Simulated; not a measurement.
Runs of the program on CuAu3. The structure is tetragonal, space group I4/mmm (No. 139). Conventional cell: a = 3.981 Å, b = 3.981 Å, c = 8.164 Å, α = 90.00°, β = 90.00°, γ = 90.00°. Around Au (site symmetry 4/mmm) lie 4 Cu at 2.82 Å and 8 Au at 2.85 Å. Around Au (site symmetry -4m2) lie 8 Au at 2.82 to 2.85 Å and 4 Cu at 2.85 Å. Cu (site symmetry 4/mmm) has 12 Au at 2.82 to 2.85 Å as nearest neighbours. The cell comes from a database or a generator and needn't be the stable form of this composition.

```csv
task,level,cutoff (eV),basis error allowed,pressure (GPa)
single point,PBEsol,262,0.001 eV/atom,-4.6
band structure,LDA,244,0.002 eV/atom,-9.3
band structure,r2SCAN,244,0.002 eV/atom,-0.4
band structure,PBEsol,244,0.002 eV/atom,(a)
```

Alike in all rows: potentials or basis all-electron LAPW, scalar-relativistic; no spin polarisation; cell as given; k mesh 9 × 9 × 9; smearing fermi-dirac 0.05 eV.

Problem. Fill in the values left out.

Solution. (a) -4.5.

Not every run made on this cell is shown here.

Run times: 4 timed runs behind this (inputs of 4 atoms) took 60 s to 2 min of wall time each, on 2 threads of AMD EPYC 7R43 (Zen 3) or Intel Xeon at 2.5 GHz (Skylake/Cascade Lake). The hosts were shared, and the program was a development build.
